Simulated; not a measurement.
CO on a (100) slab of GaN (P6_3mc (No. 186)), 6 planes, outer planes GaN (top) and GaN (bottom), its top face closed with H, its bottom face closed with H, 1 a cell of 33.3 Å², relaxed and still whole (its atoms last):

```
CELL_PARAMETERS angstrom
6.39313 0.00000 0.00000
0.00000 5.20857 0.00000
0.00000 0.00000 28.53697
ATOMIC_POSITIONS crystal
Ga 0.50000 0.00081 0.33163
Ga 0.00000 0.00081 0.33163
N 0.50000 0.62419 0.33163
N 0.00000 0.62419 0.33163
Ga 0.75000 0.50081 0.36397
Ga 0.25000 0.50081 0.36397
N 0.75000 0.12419 0.36397
N 0.25000 0.12419 0.36397
Ga 0.75000 0.00081 0.42864
Ga 0.25000 0.00081 0.42864
N 0.75000 0.62419 0.42864
N 0.25000 0.62419 0.42864
Ga 0.00000 0.50011 0.46163
Ga 0.50000 0.50032 0.46159
N 0.00000 0.12352 0.46154
N 0.50000 0.12384 0.46141
Ga 0.00000 0.99673 0.52549
Ga 0.50000 0.99734 0.52529
N 0.00000 0.62290 0.52614
N 0.50000 0.62341 0.52606
Ga 0.25021 0.51035 0.56102
Ga 0.74979 0.51035 0.56102
N 0.24993 0.12981 0.55651
N 0.75007 0.12981 0.55651
H 0.50000 0.09706 0.27914
H 0.00000 0.09703 0.27914
H 0.50000 0.55710 0.29790
H 0.00000 0.55710 0.29790
H 0.25045 0.60122 0.61362
H 0.74955 0.60122 0.61362
H 0.25402 0.06042 0.59015
H 0.74598 0.06042 0.59015
C 0.50000 0.14028 0.66492
O 0.50000 0.19374 0.70346
```

Method: DFT PBE+D3(BJ), scalar-relativistic, plane waves, PAW. Settings: cutoff 420 eV, Γ-centred mesh 3×3×1 on the computed 34-atom cell, Gaussian smearing of 0.05 eV; no spin polarisation. The cell repeats along c with a dipole correction in the vacuum.

It binds with 0.20 eV a molecule against the clean slab and the free molecule (no zero-point or thermal terms); its shortest contact is C–H 2.68 Å. Take first-order desorption with no barrier to adsorption, no reaction on the face and an assumed prefactor of 10^13 s⁻¹.

Q: How long does a molecule stay at 300 K?

A: τ = ν⁻¹·exp(E/k_BT) with k_BT = 0.0259 eV: E/k_BT = 7.7, so τ ≈ 2×10^-10 s. At about one hit a site a second (10⁻⁶ mbar) the coverage is near τ × 1 s⁻¹, so a layer needs more than atmospheric pressure.

Q: Where does its peak lie in a desorption experiment heated at 2 K/s?

A: The peak obeys E/(k_B·T_p²) = (ν/β)·exp(−E/k_BT_p). Solving gives T_p ≈ 77 K (E/k_BT_p = 30.2). An error of 0.1 eV in E moves it by about 38 K, and larger molecules have larger prefactors, which lowers it.

Q: Is this physisorption or chemisorption?

A: The tightest contact, C–Ga 3.88 Å, is 1.96 times the sum of covalent radii, and deformation and lateral interaction add up to 0.00 eV; under 0.01 e cross the plane between them. This is physisorption.

Wall time of the runs, where recorded: PBE+D3(BJ) cell relaxation (4 atoms), 4.7 s on 8 threads; PBE+D3(BJ) single point (3 runs, 2 to 34 atoms), 1.8 to 36 s each on 4 threads; PBE+D3(BJ) relaxation (4 runs, 2 to 34 atoms), 19 s to 13 min each on 1 to 8 threads. They ran on Arm Neoverse V1 or Intel Xeon 6975P-C (Granite Rapids), where recorded. Launch command of the longest: `dft run input.yaml --threads 4 --pin off --max-ram 10240MiB --backend cpu --events-out ev --progress --plain --runs-dir out`. The times give a sense of scale, and aren't a controlled comparison. Some hosts were shared with other jobs. The program was a development build.
